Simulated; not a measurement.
# H8PtO6, one structure, two calculations

Cell: a computed structure from the Materials Project (it need not be an observed phase), atoms as given.

Space group Cc (No. 9); a = 8.4135, b = 7.4026, c = 7.3123 Å, β = 94.49°.

| site | Wyckoff | site symmetry | x | y | z |
| --- | --- | --- | --- | --- | --- |
| H1 | 4a | 1 | 0.7487 | 0.1226 | 0.1524 |
| H2 | 4a | 1 | 0.3110 | 0.8355 | 0.1607 |
| H3 | 4a | 1 | 0.2561 | 0.1238 | 0.3525 |
| H4 | 4a | 1 | 0.5737 | 0.6832 | 0.2533 |
| H9 | 4a | 1 | 0.6809 | 0.0741 | 0.9077 |
| H10 | 4a | 1 | 0.4499 | 0.0123 | 0.4908 |
| H13 | 4a | 1 | 0.4877 | 0.4584 | 0.0167 |
| H14 | 4a | 1 | 0.5089 | 0.3424 | 0.2874 |
| Pt | 4a | 1 | 0.2510 | 0.7531 | 0.4957 |
| O19 | 4a | 1 | 0.3157 | 0.7196 | 0.2353 |
| O20 | 4a | 1 | 0.6877 | 0.7188 | 0.2593 |
| O23 | 4a | 1 | 0.6644 | 0.0018 | 0.0180 |
| O24 | 4a | 1 | 0.3302 | 0.0146 | 0.4889 |
| O27 | 4a | 1 | 0.4743 | 0.3354 | 0.0736 |
| O28 | 4a | 1 | 0.5281 | 0.3444 | 0.4268 |

One atom of each set is listed; the run and its k-mesh use a cell of 30 atoms with edges of 5.60, 5.60, 7.31 Å.

First run. Level of theory: DFT, PBE, plane waves and PAW, scalar-relativistic, 420 eV cutoff, Γ-centred 4×4×3 k-points, Fermi–Dirac smearing 0.02 eV.

| site | V_zz (10²¹ V/m²) | η |
| --- | --- | --- |
| H1 | 1.24 | 0.33 |
| H2 | 2.43 | 0.13 |
| H3 | 0.76 | 0.27 |
| H9 | 3.46 | 0.08 |
| H10 | 2.81 | 0.06 |
| H13 | 2.54 | 0.14 |
| H14 | 2.28 | 0.13 |
| Pt | -28.0 | 0.76 |
| O19 | -12.53 | 0.20 |
| O20 | -12.16 | 0.35 |
| O23 | -11.45 | 0.72 |
| O24 | -10.65 | 0.59 |
| O27 | -12.36 | 0.79 |
| O28 | -12.65 | 0.80 |

Second run. The same atoms and settings, except that the functional is r2SCAN and the cutoff is 500 eV.

(1) Given the first result, estimate the second.

Answers

(1) 

| site | V_zz | η | change of V_zz |
| --- | --- | --- | --- |
| H1 | 1.13 | 0.37 | -0.11 |
| H2 | 2.34 | 0.14 | -0.09 |
| H3 | 0.66 | 0.31 | -0.10 |
| H9 | 3.38 | 0.08 | -0.08 |
| H10 | 2.72 | 0.07 | -0.09 |
| H13 | 2.44 | 0.15 | -0.10 |
| H14 | 2.18 | 0.14 | -0.10 |
| Pt | -27.9 | 0.76 | +0.08 |
| O19 | -12.73 | 0.18 | -0.20 |
| O20 | -12.38 | 0.37 | -0.22 |
| O23 | -11.81 | 0.70 | -0.36 |
| O24 | -10.78 | 0.59 | -0.13 |
| O27 | -12.72 | 0.78 | -0.36 |
| O28 | -12.98 | 0.78 | -0.33 |

The largest change of V_zz is on O27, from -12.36 to -12.72. The whole tensor moves most on Pt, by 0.82 along its most changed direction. In per cent, |V_zz| changes by -13 to -2 on H, 0 on Pt, +1 to +3 on O (all sites that start above 0.5). The table leaves out 1 of the 15 sites, with |V_zz| up to 3.36; their tensors move by 0.09 at most along any direction. The statements above cover all sites.

Spin–orbit coupling is left out, which by the program's warning shifts gradients at and beside heavy atoms such as Pt by some per cent, and by up to a factor of two. The lattice is static: at room temperature water may turn and average the couplings of its hydrogen.
For the second run: At this cell the r2SCAN pressure is -6 GPa, so with r2SCAN the cell would shrink if it were relaxed. The entry's cell may itself be off. The largest force is 0.6 eV/Å, so the atoms aren't at the calculated equilibrium and relaxing them would move these values. With these PAW files V_zz is typically within 2 to 3 % of all-electron values, but misses above 10 % occur on Pt.

Timing: of two timed runs behind this (inputs of 30 atoms), the shorter needed 58 s of wall time and the longer 2.1 min, on one thread of Arm Neoverse V1. Launch command: `dft run input.yaml --threads 1 --pin off --max-ram 2560MiB --backend cpu --events-out ev --progress --plain --runs-dir out`. The hosts were shared with other jobs. The program was a development build.
